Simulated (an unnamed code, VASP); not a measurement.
## Cross-check of Sn18O35 (V_O2) between VASP and the unnamed code

Aim: how closely do two programs agree when they are given the same cell, functional and k mesh? Of the first pair: The structure shown is the start of the unnamed-code relaxation below; VASP solves that cell, so the two are compared at the walk's first step.

Main program and level: unnamed code; plane waves, with VASP 6.6.1 beside it; r2SCAN.

**1. Starting point**

The cell holds 53 atoms: 18 Sn and 35 O. Cell: a = 10.639 Å, b = 6.728 Å, c = 9.602 Å, α = 90.0°, β = 90.0°, γ = 108.4°. It derives from SnO2 (SnO2 (P4_2/mnm)). Nearest the centre at fractional (0.537, 0.769, 0.667): Sn9 at 2.02 Å, Sn15 at 2.08 Å, Sn17 at 2.10 Å, O53 at 2.61 Å, O32 at 2.88 Å, O36 at 2.90 Å, O45 at 2.91 Å, O48 at 2.91 Å.

**2. The unnamed code: relaxation, r2SCAN**

The unnamed code runs on its PAW soft_1 files.

The two programs are compared at the cell with which this relaxation starts, whose forces are those of its first step.

input.yaml reads:

```yaml
crystal:
  lattice:
    - [9.51550307, 4.75775154, 0.0]
    - [-4.75775154, 4.75775154, 0.0]
    - [0.0, 0.0, 9.60204439]
  atoms:
    - { symbol: Sn, position: [0.0, 0.5, 0.16666667] }
    - { symbol: Sn, position: [0.33333333, 0.16666667, 0.16666667] }
    - { symbol: Sn, position: [0.66666667, 0.83333333, 0.16666667] }
    - { symbol: Sn, position: [0.0, 0.0, 0.0] }
    - { symbol: Sn, position: [0.33333333, 0.66666667, 0.0] }
    - { symbol: Sn, position: [0.66666667, 0.33333333, 0.0] }
    - { symbol: O, position: [0.0, 0.80594277, 0.16666667] }
    - { symbol: O, position: [0.33333333, 0.47260943, 0.16666667] }
    - { symbol: O, position: [0.66666667, 0.1392761, 0.16666667] }
    - { symbol: O, position: [0.0, 0.19405723, 0.16666667] }
    - { symbol: O, position: [0.33333333, 0.8607239, 0.16666667] }
    - { symbol: O, position: [0.66666667, 0.52739057, 0.16666667] }
    - { symbol: O, position: [0.20396184, 0.10198092, 0.0] }
    - { symbol: O, position: [0.53729518, 0.76864759, 0.0] }
    - { symbol: O, position: [0.87062851, 0.43531426, 0.0] }
    - { symbol: O, position: [0.12937149, 0.56468574, 0.0] }
    - { symbol: O, position: [0.46270482, 0.23135241, 0.0] }
    - { symbol: O, position: [0.79603816, 0.89801908, 0.0] }
    - { symbol: Sn, position: [0.0, 0.5, 0.5] }
    - { symbol: Sn, position: [0.33333333, 0.16666667, 0.5] }
    - { symbol: Sn, position: [0.66666667, 0.83333333, 0.5] }
    - { symbol: Sn, position: [0.0, 0.0, 0.33333333] }
    - { symbol: Sn, position: [0.33333333, 0.66666667, 0.33333333] }
    - { symbol: Sn, position: [0.66666667, 0.33333333, 0.33333333] }
    - { symbol: O, position: [0.0, 0.80594277, 0.5] }
    - { symbol: O, position: [0.33333333, 0.47260943, 0.5] }
    - { symbol: O, position: [0.66666667, 0.1392761, 0.5] }
    - { symbol: O, position: [0.0, 0.19405723, 0.5] }
    - { symbol: O, position: [0.33333333, 0.8607239, 0.5] }
    - { symbol: O, position: [0.66666667, 0.52739057, 0.5] }
    - { symbol: O, position: [0.20396184, 0.10198092, 0.33333333] }
    - { symbol: O, position: [0.53729518, 0.76864759, 0.33333333] }
    - { symbol: O, position: [0.87062851, 0.43531426, 0.33333333] }
    - { symbol: O, position: [0.12937149, 0.56468574, 0.33333333] }
    - { symbol: O, position: [0.46270482, 0.23135241, 0.33333333] }
    - { symbol: O, position: [0.79603816, 0.89801908, 0.33333333] }
    - { symbol: Sn, position: [0.0, 0.5, 0.83333333] }
    - { symbol: Sn, position: [0.33333333, 0.16666667, 0.83333333] }
    - { symbol: Sn, position: [0.66666667, 0.83333333, 0.83333333] }
    - { symbol: Sn, position: [0.0, 0.0, 0.66666667] }
    - { symbol: Sn, position: [0.33333333, 0.66666667, 0.66666667] }
    - { symbol: Sn, position: [0.66666667, 0.33333333, 0.66666667] }
    - { symbol: O, position: [0.0, 0.80594277, 0.83333333] }
    - { symbol: O, position: [0.33333333, 0.47260943, 0.83333333] }
    - { symbol: O, position: [0.66666667, 0.1392761, 0.83333333] }
    - { symbol: O, position: [0.0, 0.19405723, 0.83333333] }
    - { symbol: O, position: [0.33333333, 0.8607239, 0.83333333] }
    - { symbol: O, position: [0.66666667, 0.52739057, 0.83333333] }
    - { symbol: O, position: [0.20396184, 0.10198092, 0.66666667] }
    - { symbol: O, position: [0.87062851, 0.43531426, 0.66666667] }
    - { symbol: O, position: [0.12937149, 0.56468574, 0.66666667] }
    - { symbol: O, position: [0.46270482, 0.23135241, 0.66666667] }
    - { symbol: O, position: [0.79603816, 0.89801908, 0.66666667] }
  host:
    repeats: [1, 1, 3]
    atoms:
      - { symbol: Sn, position: [0.0, 0.5, 0.5] }
      - { symbol: Sn, position: [0.33333333, 0.16666667, 0.5] }
      # ... 16 more atoms of the perfect host
basis:
  ecutwfc: 500
  xc_grid: 2
hamiltonian:
  xc: r2scan
  pseudopotentials: { kind: paw, paw: { folder: soft_1 } }
kpoints:
  mp_grid: { grid: [1, 1, 1], shift: [0.25, 0.25, 0.25] }
scf:
  occupations: { method: fixed }
  max_iter: 60
output:
  forces: true
  charged_corrections:
    epsilon: [4.6, 4.6, 4.91]
    static_epsilon: [13.48, 13.48, 10.42]
    defect_position: [0.537295, 0.768648, 0.666667]
relax:
  f_tol: 0.02
  max_steps: 80
  random_displacement: { amplitude: 0.05, seed: 2972 }
checkpoint:
  write: "../q0.relax.run"
  compress: false
  write_wavefunctions: true
  write_every: 100000
```

The run is started by

```
> dft run input.yaml --threads 4 --pin off --max-ram 15073MiB --backend cpu --events-out ev --progress --plain --runs-dir out
```

Numbers of over 12 decimals in the logs are rounded to 6 here.

What it wrote:

```text
Engine: dft, aarch64-unknown-linux-gnu
Pseudopotentials: kind: paw
Pseudopotential: Sn, paw, valence charge 14, recommended cutoff 500 eV (meta_gga), soft_1/Sn.paw
Pseudopotential: O, paw, valence charge 6, recommended cutoff 500 eV (meta_gga), soft_1/O.paw
Functional definition: r2SCAN
  parameter k0 = 0.174
  parameter k1 = 0.065
  parameter a1 = 4.9479
  exchange = r2scan_x(k0 = k0, k1 = k1, a1 = a1)
  correlation = r2scan_c
Crystal: 53 atoms, lattice volume = 652.061 Å³
Basis set: ecut = 500 eV, 16551 PW (Γ), exchange–correlation on 160×100×144 points (8 copies of the dense FFT grid, shifted against one another)
Bands: 284, of which v1, the nominal top of the filled ones, is band 231 counted from 1 (230 counted from 0)
Symmetry: 1 space group operations
k-points: 1
Non-local potential: Sn, projectors of the file, l = 0: 2, l = 1: 2, l = 2: 2, l = 3: 1
Non-local potential: O, projectors of the file, l = 0: 2, l = 1: 2, l = 2: 1
PAW form: soft (Blöchl's): semilocal exchange-correlation on the pseudo side does not see the compensation charge
PAW frozen core: Sn, regenerated for the run's functional (the file was generated under x = pbe(κ = 0.804, μ = 0.219515), c = pbe(β = 0.066725))
PAW frozen core: O, regenerated for the run's functional (the file was generated under x = pbe(κ = 0.804, μ = 0.219515), c = pbe(β = 0.066725))
PAW one-centre angular grid: Sn, 590 points (default); XC on 160 Gauss nodes
PAW one-centre angular grid: O, 302 points (default); XC on 160 Gauss nodes
Initial density: superposition of atomic densities (chi_scale 0.1, normalization cell, long waves kept (reshape's long-wave potential 0.26 eV rms))
Initial wavefunctions: pseudopotential atomic-orbital guess
Functional: x = r2scan, c = r2scan; τ floored in thin density (d = 2e-4 eV/Å³)
SCF iter   1: F=—  HF=-128603.260338 eV  |F-HF|=—  |Δ(HF+E_count)|=         —  Δρ=8.10e-2  dr2=3.48e1  dr2_τ=4.42e0  ethr=3.10e-3  ⟨swp⟩=4.0  Hψ=903  notcnv=0  defer=51
preconditioner: auto → Resta (q_TF=auto, 2.576 Å⁻¹)  ε∞=3.2  [insulator: Δε(μ)=1.775 eV  Ē_g=20.991 eV  n_scr=180 (ndim 8)  ℏωp=31.3 eV  f_vac=0.000  ε∞_Penn≈3.2]
SCF iter   2: F=—  HF=-128600.062943 eV  |F-HF|=—  |Δ(HF+E_count)|=    3.20e0  Δρ=3.99e-2  dr2=5.77e0  dr2_τ=5.59e-1  ethr=3.10e-3  ⟨swp⟩=2.0  Hψ=452  notcnv=0  defer=49
SCF iter   3: F=—  HF=-128601.172359 eV  |F-HF|=—  |Δ(HF+E_count)|=    1.11e0  Δρ=1.31e-2  dr2=9.05e-1  dr2_τ=6.95e-2  ethr=1.25e-3  ⟨swp⟩=3.0  Hψ=468  notcnv=0  defer=51
SCF iter   4: F=—  HF=-128601.250351 eV  |F-HF|=—  |Δ(HF+E_count)|=   7.80e-2  Δρ=2.83e-3  dr2=2.97e-2  dr2_τ=4.39e-3  ethr=1.96e-4  ⟨swp⟩=3.0  Hψ=541  notcnv=0  defer=51
SCF iter   5: F=—  HF=-128601.261778 eV  |F-HF|=—  |Δ(HF+E_count)|=   1.14e-2  Δρ=1.04e-3  dr2=5.24e-3  dr2_τ=6.49e-4  ethr=6.43e-6  ⟨swp⟩=2.0  Hψ=372  notcnv=0  defer=51
SCF iter   6: F=—  HF=-128601.261570 eV  |F-HF|=—  |Δ(HF+E_count)|=   2.07e-4  Δρ=4.07e-4  dr2=8.12e-4  dr2_τ=8.82e-5  ethr=1.13e-6  ⟨swp⟩=2.0  Hψ=372  notcnv=0  defer=51
SCF iter   7: F=—  HF=-128601.261689 eV  |F-HF|=—  |Δ(HF+E_count)|=   1.19e-4  Δρ=1.01e-4  dr2=5.27e-5  dr2_τ=3.69e-6  ethr=1.76e-7  ⟨swp⟩=2.0  Hψ=330  notcnv=0  defer=51
SCF iter   8: F=-128601.261695 eV  HF=-128601.261701 eV  |F-HF|=5.57e-6  |Δ(HF+E_count)|=   1.14e-5  Δρ=4.21e-5  dr2=9.05e-6  dr2_τ=1.14e-6  ethr=2.16e-9  ⟨swp⟩=5.0  Hψ=909  notcnv=0
SCF 1 converged in 8 iterations: F = -128601.261695 eV  dr2 = 9.05e-6
  greatest PAW one-centre occupation: 0.995 electrons in one spin orbital (limit 2), on the Sn atom at site 41 (counted from 0), in its partial waves of l = 2
relax step   1: F+E_penalty+E_count = -128601.26169509 eV  Δ(F+E_penalty+E_count) = +0.000e0 eV  max|allowed force component| = 1.772e0 eV/Å  Δτ_max = 0.0000 Å  (8 SCF iters, dr2 threshold 1.00e-5 eV, accepted)
Initial density: handed on by an earlier stage of this run
Initial wavefunctions: those handed on with the density
iter 1 solved again at ethr=1.12e-4 eV; its pass at ethr=3.10e-3 eV (dr2=5.17e-1 eV) is discarded
SCF iter   1: F=—  HF=-128602.004898 eV  |F-HF|=—  |Δ(HF+E_count)|=         —  Δρ=1.19e-2  dr2=5.39e-1  dr2_τ=3.94e0  ethr=1.12e-4  ⟨swp⟩=2.0  Hψ=906  notcnv=0  defer=51
preconditioner: auto → Resta (q_TF=auto, 2.576 Å⁻¹)  ε∞=3.3  [insulator: Δε(μ)=2.036 eV  Ē_g=20.608 eV  n_scr=180 (ndim 8)  ℏωp=31.3 eV  f_vac=0.029  ε∞_Penn≈3.3]
SCF iter   2: F=—  HF=-128602.265273 eV  |F-HF|=—  |Δ(HF+E_count)|=   2.60e-1  Δρ=5.67e-3  dr2=1.09e-1  dr2_τ=8.08e-3  ethr=1.12e-4  ⟨swp⟩=3.0  Hψ=470  notcnv=0  defer=51
SCF iter   3: F=—  HF=-128602.278787 eV  |F-HF|=—  |Δ(HF+E_count)|=   1.35e-2  Δρ=1.89e-3  dr2=1.97e-2  dr2_τ=2.40e-3  ethr=2.36e-5  ⟨swp⟩=3.0  Hψ=469  notcnv=0  defer=51
SCF iter   4: F=—  HF=-128602.281212 eV  |F-HF|=—  |Δ(HF+E_count)|=   2.42e-3  Δρ=8.37e-4  dr2=3.34e-3  dr2_τ=4.25e-4  ethr=4.26e-6  ⟨swp⟩=2.0  Hψ=378  notcnv=0  defer=51
[...]
atom  28  O      0.00047191    -0.00473797     0.00047112
  atom  29  O     -0.00051919     0.00513375     0.00480405
  atom  30  O     -0.01403387     0.00569291     0.00606615
  atom  31  O      0.00217690    -0.00004093     0.00120558
  atom  32  O      0.00142540     0.00349271    -0.00031630
  atom  33  O     -0.00464473    -0.00404263     0.00369410
  atom  34  O     -0.00270212    -0.00149467     0.00219663
  atom  35  O      0.00431420     0.00206841     0.00261769
  atom  36  O     -0.00013046    -0.00033241     0.00177430
  atom  37  Sn     0.00248017    -0.00035700     0.00412263
  atom  38  Sn    -0.00205760    -0.00107551     0.00122299
  atom  39  Sn    -0.00632540    -0.00493336     0.00129685
  atom  40  Sn     0.00994253     0.01150494     0.00091662
  atom  41  Sn     0.01005581     0.00365969    -0.00384694
  atom  42  Sn     0.00032428     0.00121569     0.00586560
  atom  43  O     -0.00155049    -0.00189063    -0.00367299
  atom  44  O      0.00226240     0.00402302     0.00383872
  atom  45  O      0.00077459    -0.00819387    -0.00417043
  atom  46  O     -0.00028703    -0.00065232    -0.00144087
  atom  47  O      0.00295692     0.00428466    -0.00452632
  atom  48  O     -0.00676248     0.00376839    -0.00414513
  atom  49  O     -0.00242727    -0.00012320    -0.00199311
  atom  50  O     -0.00486049     0.00492719    -0.00417948
  atom  51  O      0.00362985    -0.00132950    -0.00168551
  atom  52  O      0.00090393     0.00218952     0.00175699
  atom  53  O     -0.00307479    -0.01198779    -0.00415129
  max |Σ_I F_I| component: 2.68e-3 eV/Å
--- Band table (eV) ---
  k-point 0: bands = [... 227 lower, 8.3044, 8.3724, 8.5253, 9.9942, 12.0523, 12.5099, 13.0776, 13.4234, ... 49 higher]
--- Relaxed structure (5 steps of the walk, 5 accepted, 0 SCFs on fresh bases) ---
  F+E_penalty+E_count = -128602.50797055 eV   max|allowed force component| = 1.407e-2 eV/Å
  atoms:
    - { symbol: Sn, position: [-0.00141484, 0.499327, 0.167107] }
    - { symbol: Sn, position: [0.331749, 0.165808, 0.167075] }
    - { symbol: Sn, position: [0.667911, 0.833914, 0.167141] }
    - { symbol: Sn, position: [-0.00233756, -0.00123455, -0.000116664] }
    - { symbol: Sn, position: [0.332922, 0.666343, 0.00129907] }
    - { symbol: Sn, position: [0.666335, 0.333485, 0.000666356] }
    - { symbol: O, position: [-0.00302379, 0.804769, 0.167159] }
    - { symbol: O, position: [0.331332, 0.470992, 0.167064] }
    - { symbol: O, position: [0.667011, 0.139508, 0.166924] }
    - { symbol: O, position: [-0.00225408, 0.192638, 0.167081] }
    - { symbol: O, position: [0.332223, 0.860670, 0.167040] }
    - { symbol: O, position: [0.667744, 0.527791, 0.167257] }
    - { symbol: O, position: [0.202709, 0.100613, 3.7842621621423824e-5] }
    - { symbol: O, position: [0.536028, 0.767052, 0.00217506] }
    - { symbol: O, position: [0.870597, 0.435419, -0.000837204] }
    - { symbol: O, position: [0.129430, 0.565237, 0.00094258] }
    - { symbol: O, position: [0.462083, 0.231808, 0.00110131] }
    - { symbol: O, position: [0.793264, 0.896871, -0.00325254] }
    - { symbol: Sn, position: [0.00189915, 0.500973, 0.501079] }
    - { symbol: Sn, position: [0.333220, 0.166688, 0.500086] }
    - { symbol: Sn, position: [0.660479, 0.829909, 0.504431] }
    - { symbol: Sn, position: [-0.00241896, -0.00114672, 0.334372] }
    - { symbol: Sn, position: [0.332891, 0.666446, 0.332849] }
    - { symbol: Sn, position: [0.666339, 0.332793, 0.333522] }
    - { symbol: O, position: [0.000547715, 0.805787, 0.500624] }
    - { symbol: O, position: [0.335718, 0.473681, 0.500009] }
    - { symbol: O, position: [0.663702, 0.138392, 0.501283] }
    - { symbol: O, position: [0.00137363, 0.195210, 0.500502] }
    - { symbol: O, position: [0.337017, 0.862752, 0.500153] }
    - { symbol: O, position: [0.664967, 0.525446, 0.501211] }
    - { symbol: O, position: [0.202644, 0.100591, 0.334068] }
    - { symbol: O, position: [0.535951, 0.767451, 0.331978] }
    - { symbol: O, position: [0.870637, 0.434389, 0.335037] }
    - { symbol: O, position: [0.129437, 0.565584, 0.333249] }
    - { symbol: O, position: [0.462040, 0.231607, 0.333037] }
    - { symbol: O, position: [0.793178, 0.897247, 0.337568] }
    - { symbol: Sn, position: [0.00186441, 0.500951, 0.833150] }
    - { symbol: Sn, position: [0.333313, 0.166641, 0.834044] }
    - { symbol: Sn, position: [0.660711, 0.830539, 0.829926] }
    - { symbol: Sn, position: [0.000647643, 0.000451707, 0.667153] }
    - { symbol: Sn, position: [0.339398, 0.669712, 0.667048] }
    - { symbol: Sn, position: [0.667480, 0.333519, 0.667057] }
[...]
- { symbol: O, position: [0.00127077, 0.195189, 0.833856] }
    - { symbol: O, position: [0.336825, 0.862562, 0.834120] }
    - { symbol: O, position: [0.664528, 0.525645, 0.832726] }
    - { symbol: O, position: [0.204447, 0.101775, 0.667120] }
    - { symbol: O, position: [0.871931, 0.435042, 0.667132] }
    - { symbol: O, position: [0.133562, 0.567276, 0.667147] }
    - { symbol: O, position: [0.462502, 0.231726, 0.667043] }
    - { symbol: O, position: [0.796703, 0.898993, 0.667136] }
```

Run time: 80 s. Hardware: 4 threads of Arm Neoverse V2, shared host; peak memory 1.8 GiB.

In the SCF lines HF is the Harris–Foulkes energy and dr2 the Hartree energy of the density residual, in eV; the loop may stop once dr2 is under the threshold and the program's other checks hold. Hψ counts applications of the Hamiltonian.

(Continued in part 2 of 3.)

[Lines on the potential files, build, host, timing and source positions are cut from VASP's logs without a mark.]

[Logs are printed without paths, hosts, clocks, repeated set-up lines and the standing remarks that a program may print on its own settings, such as how far it seeks lower states.]

[Hosts, paths, dates, database ids (printed as entryN), source tags and the programs' standing remarks are cut or masked in the printed files.]

[VASP runs that did not converge can be left out without a line of their own.]
